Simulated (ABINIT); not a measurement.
# MoPt (P-6m2) in ABINIT: equation of state

Aim: energy against volume of MoPt in PBEsol, for its equilibrium volume and stiffness.

Program: ABINIT 10.8.3 (patched build). These are calculated values, not measurements. Logs are shortened: lines on timing, memory, paths and dates and some standing lists are left out, and cuts for length are marked. The log counts tension as positive stress, the text compression.

## 1. The structure

The structure is hexagonal, space group P-6m2 (No. 187). Conventional cell: a = 2.821 Å, b = 2.821 Å, c = 4.527 Å, α = 90.00°, β = 90.00°, γ = 120.00°. Pt (site symmetry -6m2) is surrounded by 6 Mo at 2.79 Å and 6 Pt at 2.82 Å. Mo (site symmetry -6m2) has 6 Pt at 2.79 Å and 6 Mo at 2.82 Å as nearest neighbours.

The cell comes from a database or a generator and needn't be the stable form of this composition.

## 2. Equation of state, PBEsol

run.abi reads:

```
# Datasets: one volume each
ndtset 7
getwfk -1
scalecart1 3*0.9795861087
scalecart2 3*0.9864848297
scalecart3 3*0.9932883884
scalecart4 3*1.0000000000
scalecart5 3*1.0066227096
scalecart6 3*1.0131594038
scalecart7 3*1.0196128224

# Pseudopotentials
pp_dirpath "./"
pseudos "Pt.upf, Mo.upf"

# Structure
acell 2.8214747274 2.8214747273 4.527088 Angstrom
rprim
     1.0000000000     0.0000000000     0.0000000000
    -0.5000000000     0.8660254038     0.0000000000
     0.0000000000     0.0000000000     1.0000000000
ntypat 2
znucl 78 42
natom 2
typat 1 2
xred
     0.3333333333     0.6666666667     0.5000000000
     0.6666666667     0.3333333333     0.0000000000

# Plane-wave basis
ecut 42.0

# k points
kptopt 1
ngkpt 11 11 6
nshiftk 1
shiftk 0.0 0.0 0.0

# Exchange and correlation
ixc -116133

# Bands and occupations
nband 20
occopt 3
tsmear 0.00183747

# SCF cycle
nstep 100
tolvrs 1.0e-10

# Output
iomode 3
prtwf 1
prtden 0
prteig 0
prtebands 0
enunit 2
```

Potentials or basis: PseudoDojo NC SR PBEsol v0.4.1 standard.

Launch:

```sh
> abinit run.abi > log 2>&1
```

run.abo:

```text
.Version 10.8.3 of ABINIT
 DATASET    1 : space group P-6 m 2 (#187); Bravais hP (primitive hexag.)
================================================================================
 Values of the parameters that define the memory need for DATASET  1.
     intxc =       0    ionmov =       0      iscf =       7    lmnmax =       8
     lnmax =       8     mgfft =      50  mpssoang =       4    mqgrid =    3001
     natom =       2  nloc_mem =       1    nspden =       1   nspinor =       1
    nsppol =       1      nsym =      12    n1xccc =    2501    ntypat =       2
    occopt =       3   xclevel =       2
       mpw =        2599          nfft =       51200          nkpt =          64
================================================================================
================================================================================
[... 61 lines left out ...]
 DATASET    7 : space group P-6 m 2 (#187); Bravais hP (primitive hexag.)
================================================================================
 Values of the parameters that define the memory need for DATASET  7.
     intxc =       0    ionmov =       0      iscf =       7    lmnmax =       8
     lnmax =       8     mgfft =      54  mpssoang =       4    mqgrid =    3001
     natom =       2  nloc_mem =       1    nspden =       1   nspinor =       1
    nsppol =       1      nsym =      12    n1xccc =    2501    ntypat =       2
    occopt =       3   xclevel =       2
       mpw =        2926          nfft =       55296          nkpt =          64
================================================================================
================================================================================

--------------------------------------------------------------------------------
------------- Echo of variables that govern the present computation ------------
--------------------------------------------------------------------------------
 -outvars: echo values of preprocessed input variables --------
            acell      5.3318145060E+00  5.3318145058E+00  8.5549564679E+00 Bohr
              amu      1.95080000E+02  9.59400000E+01
             ecut      4.20000000E+01 Hartree
           enunit           2
           getwfk          -1
                       outvar_i_n : Printing only first  50 k-points.
              ixc     -116133
           jdtset        1    2    3    4    5    6    7
                       outvar_i_n : Printing only first  50 k-points.
         kptrlatt       11    0    0      0   11    0      0    0    6
          kptrlen1     5.02818991E+01
          kptrlen2     5.06360086E+01
          kptrlen3     5.09852335E+01
          kptrlen4     5.13297388E+01
          kptrlen5     5.16696808E+01
          kptrlen6     5.20052076E+01
          kptrlen7     5.23364599E+01
            natom           2
            nband          20
           ndtset           7
            ngfft1         32      32      50
            ngfft2         32      32      50
            ngfft3         32      32      50
            ngfft4         32      32      50
            ngfft5         32      32      54
            ngfft6         32      32      54
            ngfft7         32      32      54
             nkpt          64
            nstep         100
             nsym          12
           ntypat           2
                       prtocc : prtvol=0, do not print more k-points.
           occopt           3
           prtden           0
        prtebands           0
           prteig           0
            rprim1     9.7958610870E-01  0.0000000000E+00  0.0000000000E+00
                      -4.8979305435E-01  8.4834645534E-01  0.0000000000E+00
                       0.0000000000E+00  0.0000000000E+00  9.7958610870E-01
            rprim2     9.8648482970E-01  0.0000000000E+00  0.0000000000E+00
                      -4.9324241485E-01  8.5432092298E-01  0.0000000000E+00
                       0.0000000000E+00  0.0000000000E+00  9.8648482970E-01
            rprim3     9.9328838840E-01  0.0000000000E+00  0.0000000000E+00
                      -4.9664419420E-01  8.6021297765E-01  0.0000000000E+00
                       0.0000000000E+00  0.0000000000E+00  9.9328838840E-01
            rprim4     1.0000000000E+00  0.0000000000E+00  0.0000000000E+00
                      -5.0000000000E-01  8.6602540380E-01  0.0000000000E+00
                       0.0000000000E+00  0.0000000000E+00  1.0000000000E+00
            rprim5     1.0066227096E+00  0.0000000000E+00  0.0000000000E+00
                      -5.0331135480E-01  8.7176083856E-01  0.0000000000E+00
                       0.0000000000E+00  0.0000000000E+00  1.0066227096E+00
            rprim6     1.0131594038E+00  0.0000000000E+00  0.0000000000E+00
                      -5.0657970190E-01  8.7742178179E-01  0.0000000000E+00
                       0.0000000000E+00  0.0000000000E+00  1.0131594038E+00
            rprim7     1.0196128224E+00  0.0000000000E+00  0.0000000000E+00
                      -5.0980641120E-01  8.8301060624E-01  0.0000000000E+00
                       0.0000000000E+00  0.0000000000E+00  1.0196128224E+00
          spgroup         187
           tolvrs      1.00000000E-10
           tsmear      1.83747000E-03 Hartree
            typat      1  2
                       outvars : Printing only first  50 k-points.
           xangst1    -1.0554113906E-10  1.5957253892E+00  2.2173362588E+00
                       1.3819387244E+00  7.9786269466E-01  0.0000000000E+00
           xangst2    -1.0628422897E-10  1.6069632622E+00  2.2329518174E+00
                       1.3916710079E+00  8.0348163115E-01  0.0000000000E+00
           xangst3    -1.0701747675E-10  1.6180461178E+00  2.2483519718E+00
                       1.4012690423E+00  8.0902305893E-01  0.0000000000E+00
           xangst4    -1.0774027106E-10  1.6289791934E+00  2.2635440000E+00
                       1.4107373636E+00  8.1448959676E-01  0.0000000000E+00
           xangst5    -1.0845388351E-10  1.6397674496E+00  2.2785347946E+00
                       1.4200802675E+00  8.1988372483E-01  0.0000000000E+00
           xangst6    -1.0915810585E-10  1.6504155884E+00  2.2933308895E+00
                       1.4293018262E+00  8.2520779425E-01  0.0000000000E+00
           xangst7    -1.0985301790E-10  1.6609280730E+00  2.3079384865E+00
                       1.4384059049E+00  8.3046403656E-01  0.0000000000E+00
            xcart1    -1.9944384783E-10  3.0154839578E+00  4.1901582582E+00
                       2.6114857119E+00  1.5077419790E+00  0.0000000000E+00
            xcart2    -2.0084808426E-10  3.0367204600E+00  4.2196673872E+00
                       2.6298770622E+00  1.5183602301E+00  0.0000000000E+00
            xcart3    -2.0223372174E-10  3.0576640217E+00  4.2487694614E+00
                       2.6480147187E+00  1.5288320109E+00  0.0000000000E+00
            xcart4    -2.0359960504E-10  3.0783245404E+00  4.2774782339E+00
                       2.6659072527E+00  1.5391622703E+00  0.0000000000E+00
            xcart5    -2.0494813712E-10  3.0987113899E+00  4.3058067301E+00
                       2.6835627823E+00  1.5493556950E+00  0.0000000000E+00
            xcart6    -2.0627892448E-10  3.1188334560E+00  4.3337672973E+00
                       2.7009890028E+00  1.5594167281E+00  0.0000000000E+00
            xcart7    -2.0759211793E-10  3.1386991729E+00  4.3613716549E+00
                       2.7181932182E+00  1.5693495865E+00  0.0000000000E+00
             xred      3.3333333330E-01  6.6666666670E-01  5.0000000000E-01
                       6.6666666663E-01  3.3333333337E-01  0.0000000000E+00
            znucl       78.00000   42.00000

================================================================================

 chkinp: Checking input parameters for consistency, jdtset=   1.

 chkinp: Checking input parameters for consistency, jdtset=   2.
[... 29 lines left out ...]
 getcut: wavevector=  0.0000  0.0000  0.0000  ngfft=  32  32  50
         ecut(hartree)=     42.000   => boxcut(ratio)=   2.04512

--- Pseudopotential description ------------------------------------------------
- pspini: atom type   1  psp file is ./Pt.upf
12 -116133 3 -1 1358                          pspcod,pspxc,lmax,lloc,mmax
     nproj     2     2     2     2

- pspini: atom type   2  psp file is ./Mo.upf
12 -116133 2 -1 1640                          pspcod,pspxc,lmax,lloc,mmax
     nproj     2     2     2     0

   1.35967102E+03                                ecore*ucvol(ha*bohr**3)
--------------------------------------------------------------------------------

================================================================================

--- !BeginCycle
iteration_state: {dtset: 1, }
solver: {iscf: 7, nstep: 100, nline: 4, wfoptalg: 0, }
tolerances: {tolvrs: 1.00E-10, }
...
[... 1089 lines left out ...]
-Cartesian components of stress tensor (GPa)         [Pressure= -2.3083E+01 GPa]
- sigma(1 1)=  2.29496584E+01  sigma(3 2)=  0.00000000E+00
- sigma(2 2)=  2.29496585E+01  sigma(3 1)=  0.00000000E+00
- sigma(3 3)=  2.33494356E+01  sigma(2 1)= -1.68925102E-08

== END DATASET(S) ==============================================================
================================================================================

 -outvars: echo values of variables after computation  --------
            acell      5.3318145060E+00  5.3318145058E+00  8.5549564679E+00 Bohr
           etotal1    -2.0084649842E+02
           etotal2    -2.0084695724E+02
           etotal3    -2.0084653379E+02
           etotal4    -2.0084532838E+02
           etotal5    -2.0084343014E+02
           etotal6    -2.0084091909E+02
           etotal7    -2.0083786632E+02
            fcart1    -2.5776947684E-29  1.4882327685E-29 -0.0000000000E+00
                       2.5776947684E-29 -1.4882327685E-29 -0.0000000000E+00
            fcart2     5.1193366823E-29  3.2512154528E-28 -0.0000000000E+00
                      -5.1193366823E-29 -3.2512154528E-28 -0.0000000000E+00
            fcart3    -2.5421358158E-29  2.4950947560E-28 -0.0000000000E+00
                       2.5421358158E-29 -2.4950947560E-28 -0.0000000000E+00
            fcart4    -1.0100295950E-28 -5.8314085858E-29 -0.0000000000E+00
                       1.0100295950E-28  5.8314085858E-29 -0.0000000000E+00
            fcart5     1.0033844711E-28  5.7930429447E-29 -0.0000000000E+00
                      -1.0033844711E-28 -5.7930429447E-29 -0.0000000000E+00
[... 38 lines left out ...]
                       0.0000000000E+00  0.0000000000E+00 -5.7416475247E-13
           xangst1    -1.0554113906E-10  1.5957253892E+00  2.2173362588E+00
                       1.3819387244E+00  7.9786269466E-01  0.0000000000E+00
           xangst2    -1.0628422897E-10  1.6069632622E+00  2.2329518174E+00
                       1.3916710079E+00  8.0348163115E-01  0.0000000000E+00
           xangst3    -1.0701747675E-10  1.6180461178E+00  2.2483519718E+00
                       1.4012690423E+00  8.0902305893E-01  0.0000000000E+00
           xangst4    -1.0774027106E-10  1.6289791934E+00  2.2635440000E+00
                       1.4107373636E+00  8.1448959676E-01  0.0000000000E+00
           xangst5    -1.0845388351E-10  1.6397674496E+00  2.2785347946E+00
                       1.4200802675E+00  8.1988372483E-01  0.0000000000E+00
           xangst6    -1.0915810585E-10  1.6504155884E+00  2.2933308895E+00
                       1.4293018262E+00  8.2520779425E-01  0.0000000000E+00
           xangst7    -1.0985301790E-10  1.6609280730E+00  2.3079384865E+00
                       1.4384059049E+00  8.3046403656E-01  0.0000000000E+00
             xred      3.3333333330E-01  6.6666666670E-01  5.0000000000E-01
                       6.6666666663E-01  3.3333333337E-01  0.0000000000E+00
 Calculation completed.
```

Wall time 12 min (1 thread of Arm Neoverse V2, shared host); peak memory 0.16 GiB.

What came out:

```
Equilibrium volume                        : 14.98 Å³/atom
Bulk modulus at fixed shape and positions : 296 GPa
Pressure derivative of the bulk modulus   : 4.8
```

Energy against volume, from the lowest point:
| volume (Å³/atom) | energy (meV/atom) |
| --- | --- |
| 14.669 | 6.24 |
| 14.981 | 0.00 |
| 15.293 | 5.76 |
| 15.605 | 22.16 |
| 15.917 | 47.99 |
| 16.230 | 82.15 |
| 16.542 | 123.69 |

Caveat: pressures at fixed basis lie under the slope of the energies; the cell was scaled at fixed shape and fractional positions, which overstates the stiffness of a crystal with free parameters, most of all of layers and chains. Spin-orbit coupling is left out, which matters for the levels of Pt.
